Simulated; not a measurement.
# Cu (Fm-3m), phonons: input and output

Computed with r²SCAN, all-electron LAPW, scalar-relativistic; not a measurement.

Cell and atoms were relaxed beforehand by PAW with this functional.

Command line:

```sh
dft run input.yaml --threads 2 --pin off --max-ram 10240MiB --backend cpu --events-out ev --progress --plain --runs-dir out
```

input.yaml:

```yaml
crystal:
  lattice:
    - [0.0, 1.78854929496, 1.78854929496]
    - [1.78854929496, 0.0, 1.78854929496]
    - [1.78854929496, 1.78854929496, 0.0]
  atoms:
    - { symbol: Cu, position: [0.0, 0.0, 0.0] }
kpoints:
  mp_grid: { grid: [24, 24, 24] }
scf:
  occupations: { method: fermi_dirac, width: 0.1 }
hamiltonian:
  xc: r2scan
  pseudopotentials: { kind: all_electron, lapw: { basis_error: 0.001 } }
phonons:
  qmesh: [4, 4, 4]
  qpath:
    path:
      - [0.0, 0.0, 0.0]
      - [0.5, 0.0, 0.5]
      - [0.625, 0.25, 0.625]
      - [0.375, 0.375, 0.75]
      - [0.0, 0.0, 0.0]
      - [0.5, 0.5, 0.5]
      - [0.5, 0.25, 0.75]
      - [0.5, 0.0, 0.5]
    npoints: 6
  temperatures: { t_min: 0, t_max: 1000, t_step: 100 }
```

The program printed:

```
Warning: memory was short for the fastest plan: the run takes shorter FFT grids or displacements that keep more symmetry, can take longer, and its results differ within their numerical error; set basis.low_memory alike in runs that are compared
Warning: RAYON_NUM_THREADS=2 ignored (pool sized by the plan → 2); use --threads N
LAPW: plane waves up to 9.225 Å⁻¹, error target 1.0e-3 eV per atom; small_component_spin mean_spin; Cu in spheres of 1.227 Å, 19 of its electrons in bands, Dirac shells [] (how accurate: ...
Engine: dft, x86_64-unknown-linux-gnu
Pseudopotentials: kind: all_electron
Pseudopotential: Cu, LAPW, valence charge 19, lapw/all_electron/scalar/gaussian/Cu, Koelling and Harmon's equation, gaussian nucleus
Functional definition: r2SCAN
  parameter k0 = 0.174
  parameter k1 = 0.065
  parameter a1 = 4.9479
  exchange = r2scan_x(k0 = k0, k1 = k1, a1 = a1)
  correlation = r2scan_c
Crystal: 4 atoms, lattice volume = 45.771 Å³
Basis set: ecut = 324.23159205217416 eV, 623 PW (Γ), FFT grids on a1, a2, −a1+2a2+a3, exchange–correlation at level 3
Bands: 56, of which v1, the nominal top of the filled ones, is band 38 counted from 1 (37 counted from 0)
Symmetry: 16 space group operations
k-points: 914 of 3456
Non-local potential: Cu, projectors of the file, none
Initial density: superposition of atomic densities (chi_scale 0.1, normalization cell)
Initial wavefunctions: plane waves of lowest kinetic energy (no species holds an atomic orbital)
Functional: x = r2scan, c = r2scan; τ floored in thin density (d = 2e-4 eV/Å³)
iter 1 solved again at ethr=6.03e-4 eV; its pass at ethr=1.00e-1 eV (dr2=4.58e-1 eV) is discarded
SCF iter   1: F=—  HF=-180169.092266 eV  |F-HF|=—  |Δ(HF+E_count)|=         —  Δρ=4.51e-2  dr2=4.59e-1  dr2_τ=9.05e0  ethr=6.03e-4  ⟨swp⟩=2.7  Hψ=339257  notcnv=0
preconditioner: auto → Kerker (q_TF=auto, 2.969 Å⁻¹)  [metal: Δε(μ)=0.029 eV  Ē_g=17.160 eV  σ=0.100 eV  W_gap=0.07  n_scr=18 (ndim 8)  ℏωp=36.4 eV  f_vac=0.000  D(μ)=1.52/eV (n_scr^D=8)]
iter 2 solved again at ethr=4.83e-5 eV; its pass at ethr=6.03e-4 eV (dr2=3.67e-2 eV) is discarded
SCF iter   2: F=—  HF=-180170.170290 eV  |F-HF|=—  |Δ(HF+E_count)|=    1.08e0  Δρ=1.55e-2  dr2=3.67e-2  dr2_τ=3.54e1  ethr=4.83e-5  ⟨swp⟩=2.0  Hψ=258239  notcnv=0  defer=2
SCF iter   3: F=—  HF=-180167.084037 eV  |F-HF|=—  |Δ(HF+E_count)|=    3.09e0  Δρ=9.32e-3  dr2=2.61e-2  dr2_τ=9.87e-1  ethr=4.83e-5  ⟨swp⟩=3.0  Hψ=169401  notcnv=0
SCF iter   4: F=—  HF=-180167.117905 eV  |F-HF|=—  |Δ(HF+E_count)|=         —  Δρ=6.73e-3  dr2=1.48e-2  dr2_τ=2.34e-2  ethr=3.44e-5  ⟨swp⟩=3.0  Hψ=144847  notcnv=0
the basis was enlarged: its passes take 965.8 KiB over the memory plan, 2 of 2 planned eigensolver slots
SCF iter   5: F=—  HF=-180167.124158 eV  |F-HF|=—  |Δ(HF+E_count)|=   6.25e-3  Δρ=1.26e-3  dr2=3.07e-4  dr2_τ=7.07e-3  ethr=1.95e-5  ⟨swp⟩=3.0  Hψ=137926  notcnv=0
SCF iter   6: F=—  HF=-180167.123287 eV  |F-HF|=—  |Δ(HF+E_count)|=   8.72e-4  Δρ=4.43e-4  dr2=4.42e-5  dr2_τ=1.01e-4  ethr=4.03e-7  ⟨swp⟩=3.0  Hψ=144278  notcnv=0
SCF iter   7: F=—  HF=-180167.123239 eV  |F-HF|=—  |Δ(HF+E_count)|=   4.72e-5  Δρ=1.01e-4  dr2=3.03e-6  dr2_τ=2.58e-5  ethr=5.82e-8  ⟨swp⟩=3.0  Hψ=145564  notcnv=0
[... 141 lines left out ...]
SCF 17 converged in 10 iterations: F = -180167.122877 eV  dr2 = 1.30e-10
SCF converged after 2 iterations
Free energy (F): -180167.123242 eV
Harris-Foulkes:  -180167.123242 eV  (|F-HF|=1.16e-10)
Internal energy: -180167.088150 eV  (E = F + TS)
E sigma→0 (E₀):  -180167.105696 eV
Entropy (-TS):   -0.035093 eV (-8.773 meV/atom)
Fermi energy:    17.104729 eV
--- Per-component energies (eV) ---
  E_band       = -1512.078523
  E_kinetic    = 183255.619572
  E_xc         = -7397.711181
  E_electrostatic = -356024.996540  (all electrons and nuclei)
  E_smearing   = -0.035093  (= −TS)
  E_closure    = 0.000000  (closes the sum)
  Σ components = -180167.123242   (vs F -180167.123242, Δ=0.00e0)
  Basis errors (estimates in eV, not in F): energy 3.8e-4 per atom: plane waves 3.3e-4 (2.2e-4 summed), levels above the bands 1.7e-100, relativity 1.5e-7, radial functions 4.7e-5, core shells 1.2e-10; eigenvalues (radial ...
--- Forces (eV/Å), atoms counted from 1 ---
  atom   1  Cu     0.00000000     0.00000000     0.00000000
  atom   2  Cu     0.00000000     0.00000000     0.00000000
  atom   3  Cu     0.00000000     0.00000000     0.00000000
  atom   4  Cu     0.00000000     0.00000000     0.00000000
  max |Σ_I F_I| component: 2.66e-25 eV/Å
--- Phonons: 11 displaced members + 5 references (amplitude of the first 0.01 Å, Σ member SCF iterations 114) ---
  ASR residual: 2.833e-4 → 0.000e0 eV/Å²; symmetrization residual: 3.053e-4 eV/Å²
  largest component of a force at the reference: 1.8e-25 eV/Å
  ASR residual per site (eV/Å²): 2.83e-4
  Γ frequencies (cm⁻¹): 0.00 0.00 0.00
--- Phonons (by wavevector): 8 wavevectors in 5 supercells ---
  supercell 1 (4 cells, vectors [1, 0, 0], [0, 2, -1], [0, -4, 4] in multiples of the cell's): 3 displaced members by 0.01 Å; free energy -180167.123242 eV; taken off its force constants: by the sum rule 2.8e-4, by the ...
  symmetry images taken by strict's conditions (phonons.symmetry_images: auto; settled by no image being taken that strict refuses)
  supercell 2 (4 cells, vectors [1, 0, 0], [-1, 1, 1], [0, 0, 4] in multiples of the cell's): 3 displaced members by 0.01 Å; free energy -180167.123242 eV; taken off its force constants: by the sum rule 1.8e-4, by the ...
  symmetry images taken by strict's conditions (phonons.symmetry_images: auto; settled by no image being taken that strict refuses)
  supercell 3 (4 cells, vectors [1, 0, 0], [0, 1, 0], [0, 0, 4] in multiples of the cell's): 1 displaced member by 0.01 Å; free energy -180167.123242 eV; taken off its force constants: by the sum rule 6.3e-5, by the ...
  symmetry images taken by strict's conditions (phonons.symmetry_images: auto; settled by no image being taken that strict refuses)
  supercell 4 (4 cells, vectors [1, 0, 0], [0, 1, -1], [0, 0, 4] in multiples of the cell's): 2 displaced members by 0.01 Å; free energy -180167.123242 eV; taken off its force constants: by the sum rule 4.5e-4, by the ...
  symmetry images taken by strict's conditions (phonons.symmetry_images: auto; settled by no image being taken that strict refuses)
  supercell 5 (4 cells, vectors [0, 1, -2], [-1, 1, 1], [0, 0, 4] in multiples of the cell's): 2 displaced members by 0.01 Å; free energy -180167.123242 eV; taken off its force constants: by the sum rule 1.1e-4, by the ...
  symmetry images taken by strict's conditions (phonons.symmetry_images: auto; settled by no image being taken that strict refuses)
  q = [0.0000, 0.0000, 0.0000] (star 1, supercell 1; hermiticity 0.00e0, symmetrization 2.94e-17): -0.00 -0.00 -0.00
  q = [0.0000, 0.0000, 0.2500] (star 8, supercell 3; hermiticity 0.00e0, symmetrization 7.00e-16): 83.42 83.42 191.03
  q = [0.0000, 0.0000, -0.5000] (star 4, supercell 1; hermiticity 2.64e-16, symmetrization 9.81e-5): 118.87 118.87 257.59
  q = [0.0000, 0.2500, 0.2500] (star 6, supercell 4; hermiticity 6.09e-51, symmetrization 2.25e-16): 128.45 128.45 188.67
  q = [0.0000, 0.2500, -0.5000] (star 24, supercell 1; hermiticity 3.53e-16, symmetrization 2.35e-16): 151.14 175.61 239.18
  q = [0.0000, 0.2500, -0.2500] (star 12, supercell 2; hermiticity 6.97e-17, symmetrization 4.79e-16): 119.18 177.39 224.43
  q = [0.0000, -0.5000, -0.5000] (star 3, supercell 2; hermiticity 4.99e-16, symmetrization 3.08e-5): 179.03 179.03 253.18
  q = [0.2500, -0.5000, -0.2500] (star 6, supercell 5; hermiticity 1.21e-16, symmetrization 4.85e-16): 174.37 216.03 216.03
  joined force constants: q→R imaginary residual 0.00e0
  density of states and harmonic sums: on the 32×32×32 q-mesh, interpolated from the force constants of a 4×4×4 supercell (no non-analytic term)
  largest difference from the sums on the solved wave vectors: F 1.08e-2 eV, S 1.48e-5 and C_V 4.03e-6 eV/K
```

The calculation finished and met its thresholds.

### Harmonic thermodynamics

Harmonic phonons of a crystal by Kohn-Sham DFT at the given cell, standard atomic masses, acoustic sum rule imposed; negative wavenumbers are unstable modes; sums over wave vectors interpolated from the q mesh.

```json
{"Zero point energy": "31.92 meV/atom"}
```

```csv
temperature (K),phonon heat capacity (k_B/atom),phonon entropy (k_B/atom),phonon free energy (meV/atom)
100,1.849,1.128,28.74
200,2.626,2.716,11.77
300,2.824,3.826,-16.68
400,2.899,4.65,-53.36
500,2.935,5.302,-96.34
600,2.955,5.839,-144.4
700,2.966,6.295,-196.7
800,2.974,6.692,-252.7
900,2.98,7.042,-311.9
1000,2.983,7.356,-374
```

### Phonons on the q mesh

One row a degenerate set, branches counted upwards.

```json
{"Unstable phonons": "no"}
```

| point | q a (r.l.u.) | q b (r.l.u.) | q c (r.l.u.) | branch | phonon wavenumber (cm⁻¹) | degeneracy |
| --- | --- | --- | --- | --- | --- | --- |
| 0.25/0/0 | 0.25 | 0 | 0 | 1 | 83.4 | 2 |
| 0.25/0/0 | 0.25 | 0 | 0 | 3 | 191 | 1 |
| L | 0.5 | 0 | 0 | 1 | 118.9 | 2 |
| L | 0.5 | 0 | 0 | 3 | 257.6 | 1 |
| 0.25/0.25/0 | 0.25 | 0.25 | 0 | 1 | 128.4 | 2 |
| 0.25/0.25/0 | 0.25 | 0.25 | 0 | 3 | 188.7 | 1 |
| 0.5/0.25/0 | 0.5 | 0.25 | 0 | 1 | 151.1 | 1 |
| 0.5/0.25/0 | 0.5 | 0.25 | 0 | 2 | 175.6 | 1 |
| 0.5/0.25/0 | 0.5 | 0.25 | 0 | 3 | 239.2 | 1 |
| -0.25/0.25/0 | -0.25 | 0.25 | 0 | 1 | 119.2 | 1 |
| -0.25/0.25/0 | -0.25 | 0.25 | 0 | 2 | 177.4 | 1 |
| -0.25/0.25/0 | -0.25 | 0.25 | 0 | 3 | 224.4 | 1 |
| X | 0.5 | 0.5 | 0 | 1 | 179 | 2 |
| X | 0.5 | 0.5 | 0 | 3 | 253.2 | 1 |
| W | -0.25 | 0.5 | 0.25 | 1 | 174.4 | 1 |
| W | -0.25 | 0.5 | 0.25 | 2 | 216 | 2 |

Limits of these numbers: responses of metals move with mesh and smearing.

Time and hardware: 67 min on 2 threads of Intel(R) Xeon(R) 6975P-C (Granite Rapids) (shared host), peak memory 6.1 GiB.
